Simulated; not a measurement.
Input and command of a calculation (plane waves; scalar-relativistic PAW potentials unless the input names others):

```yaml
crystal:
  lattice:
    - [3.1342269606, -5.4286403382, 0.0]
    - [0.0, 0.0, -4.7325516599]
    - [10.0295262739, 4.3429122706, 0.0]
  atoms:
    - { symbol: Li, position: [-0.1666666667, 0.25, 0.8333333333] }
    - { symbol: Li, position: [0.4333333333, 0.25, 0.3333333333] }
    - { symbol: Li, position: [0.3666666667, 0.75, 0.6666666667] }
    - { symbol: Li, position: [-0.0333333333, 0.75, 0.1666666667] }
    - { symbol: Hg, position: [0.6262040222, 0.25, 0.5855612431] }
    - { symbol: Hg, position: [0.2262040222, 0.25, 0.0855612431] }
    - { symbol: Hg, position: [0.3342244972, 0.25, 0.8288775139] }
    - { symbol: Hg, position: [-0.0657755028, 0.25, 0.3288775139] }
    - { symbol: Hg, position: [0.1395714806, 0.25, 0.5855612431] }
    - { symbol: Hg, position: [0.7395714806, 0.25, 0.0855612431] }
    - { symbol: Hg, position: [0.5737959778, 0.75, 0.9144387569] }
    - { symbol: Hg, position: [0.1737959778, 0.75, 0.4144387569] }
    - { symbol: Hg, position: [0.8657755028, 0.75, 0.6711224861] }
    - { symbol: Hg, position: [0.4657755028, 0.75, 0.1711224861] }
    - { symbol: Hg, position: [0.0604285194, 0.75, 0.9144387569] }
    - { symbol: Hg, position: [0.6604285194, 0.75, 0.4144387569] }
basis:
  ecutwfc: 420
kpoints:
  mp_grid: { grid: [6, 8, 4] }
hamiltonian:
  xc: pbesol
  hubbard: { sites: [{ species: Hg, l: p, u_eff: 40.0 }] }
scf:
  occupations: { method: gaussian, width: 0.15 }
  max_iter: 75
output:
  forces: true
  eigenvalues: true
  stress: true
```

```bash
dft run input.yaml --threads 2 --pin off --max-ram 5120MiB --backend cpu --events-out ev --progress --plain --runs-dir out
```

Abridged log:
```
Basis set: ecut = 420 eV, 6293 PW (Γ), exchange–correlation on 90×64×150 points (8 copies of the dense FFT grid, shifted against one another)
Bands: 152, of which v1, the nominal top of the filled ones, is band 126 counted from 1 (125 counted from 0)
Symmetry: 4 space group operations
k-points: 70 of 192
SCF iter   1: F=—  HF=-164695.429787 eV  |F-HF|=—  |Δ(HF+E_count)|=         —  Δρ=3.55e-2  dr2=5.13e0  ethr=2.04e-3  ⟨swp⟩=3.1  Hψ=63925  notcnv=0
SCF iter   2: F=—  HF=-164696.028357 eV  |F-HF|=—  |Δ(HF+E_count)|=   5.99e-1  Δρ=2.23e-2  dr2=2.90e0  ethr=2.04e-3  ⟨swp⟩=2.7  Hψ=13566  notcnv=0
SCF iter   3: F=—  HF=-164696.044595 eV  |F-HF|=—  |Δ(HF+E_count)|=   1.62e-2  Δρ=8.28e-3  dr2=6.45e-1  ethr=1.15e-3  ⟨swp⟩=3.0  Hψ=18648  notcnv=0  defer=218
SCF iter   4: F=—  HF=-164695.940052 eV  |F-HF|=—  |Δ(HF+E_count)|=   1.05e-1  Δρ=8.18e-3  dr2=2.31e-1  ethr=2.56e-4  ⟨swp⟩=3.0  Hψ=25280  notcnv=0  defer=1290
SCF iter   5: F=—  HF=-164695.877853 eV  |F-HF|=—  |Δ(HF+E_count)|=   6.22e-2  Δρ=3.15e-3  dr2=5.60e-2  ethr=9.18e-5  ⟨swp⟩=2.1  Hψ=15441  notcnv=0  defer=1290
SCF iter   6: F=—  HF=-164695.870131 eV  |F-HF|=—  |Δ(HF+E_count)|=   7.72e-3  Δρ=8.83e-4  dr2=1.29e-2  ethr=2.22e-5  ⟨swp⟩=2.2  Hψ=17867  notcnv=0  defer=1290
SCF iter   7: F=—  HF=-164695.869861 eV  |F-HF|=—  |Δ(HF+E_count)|=   2.70e-4  Δρ=4.96e-4  dr2=5.02e-3  ethr=5.11e-6  ⟨swp⟩=2.1  Hψ=11362  notcnv=0  defer=1290
SCF iter   8: F=—  HF=-164695.869008 eV  |F-HF|=—  |Δ(HF+E_count)|=   8.53e-4  Δρ=3.15e-4  dr2=1.39e-3  ethr=1.99e-6  ⟨swp⟩=2.0  Hψ=14566  notcnv=0  defer=1290
SCF iter   9: F=—  HF=-164695.868719 eV  |F-HF|=—  |Δ(HF+E_count)|=   2.88e-4  Δρ=1.36e-4  dr2=1.85e-4  ethr=5.51e-7  ⟨swp⟩=2.4  Hψ=14592  notcnv=0  defer=1290
SCF iter  10: F=—  HF=-164695.868705 eV  |F-HF|=—  |Δ(HF+E_count)|=   1.41e-5  Δρ=6.36e-5  dr2=3.20e-5  ethr=7.36e-8  ⟨swp⟩=2.8  Hψ=20294  notcnv=0  defer=1290
SCF iter  11: F=—  HF=-164695.868469 eV  |F-HF|=—  |Δ(HF+E_count)|=   2.37e-4  Δρ=2.81e-5  dr2=4.94e-6  ethr=1.27e-8  ⟨swp⟩=2.8  Hψ=21503  notcnv=0  defer=1290
SCF iter  12: F=—  HF=-164695.868467 eV  |F-HF|=—  |Δ(HF+E_count)|=   1.24e-6  Δρ=9.24e-6  dr2=6.55e-7  ethr=1.96e-9  ⟨swp⟩=2.1  Hψ=14610  notcnv=0  defer=1290
SCF iter  13: F=-164695.868467 eV  HF=-164695.868467 eV  |F-HF|=2.96e-8  |Δ(HF+E_count)|=   3.01e-8  Δρ=3.48e-6  dr2=6.80e-8  ethr=3.97e-11  ⟨swp⟩=12.6  Hψ=65465  notcnv=0
SCF 1 converged in 13 iterations: F = -164695.868467 eV  dr2 = 6.80e-8
SCF converged after 13 iterations
Free energy (F): -164695.868467 eV
Harris-Foulkes:  -164695.868467 eV  (|F-HF|=2.96e-8)
Internal energy: -164695.827550 eV  (E = F + TS)
E sigma→0 (E₀):  -164695.848009 eV
Entropy (-TS):   -0.040917 eV (-2.557 meV/atom)
Fermi energy:    20.556060 eV
--- Forces (eV/Å), atoms counted from 1 ---
  atom   1  Li     0.34718198     0.21078594     0.00000000
  atom   2  Li     0.18594597     0.11763804     0.00000000
  atom   3  Li    -0.18594597    -0.11763804     0.00000000
  atom   4  Li    -0.34718198    -0.21078594     0.00000000
  atom   5  Hg    -0.16926730     0.94523000     0.00000000
  atom   6  Hg     1.15338562     1.39388066     0.00000000
  atom   7  Hg    -2.09410054    -2.04519118     0.00000000
  atom   8  Hg    -0.52277887    -0.49261172     0.00000000
  atom   9  Hg     0.76747072    -0.54791398     0.00000000
  atom  10  Hg    -1.40633651    -1.67965599     0.00000000
  atom  11  Hg    -1.15338562    -1.39388066     0.00000000
  atom  12  Hg     0.16926730    -0.94523000     0.00000000
  atom  13  Hg     0.52277887     0.49261172     0.00000000
  atom  14  Hg     2.09410054     2.04519118     0.00000000
  atom  15  Hg     1.40633651     1.67965599     0.00000000
  atom  16  Hg    -0.76747072     0.54791398     0.00000000
--- Stress (GPa, compression-positive) ---
       79.581744       1.699981       0.000000
        1.699981      78.955561       0.000000
        0.000000       0.000000      84.433019
  P = ⅓ Tr σ = 80.9901 GPa (809.901 kbar)
Occupation matrices written to <dir>
```

Q: What is wrong with this input?

A: The fault is an enormous or negative U (hamiltonian.hubbard: not typed → {"sites": [{"species": "Hg", "l": "p", "u_eff": 40.0}]}, the first being the value of the sound run). Setting it back cures it. The run converged all the same, with an energy at zero smearing 8.5 eV/atom above the reference's (the Hamiltonian itself differs), pressure 80.99 GPa, largest force 2.927 eV/Å, no gap on the mesh, so convergence alone doesn't show that an input is right. A reference run from the same start on usual settings converged with pressure 0.79 GPa, largest force 0.472 eV/Å, no gap on the mesh.

The run took 51 s on 2 threads of AMD EPYC 9R45 96-Core Processor (Zen 5) (shared host), peak memory 4.2 GiB.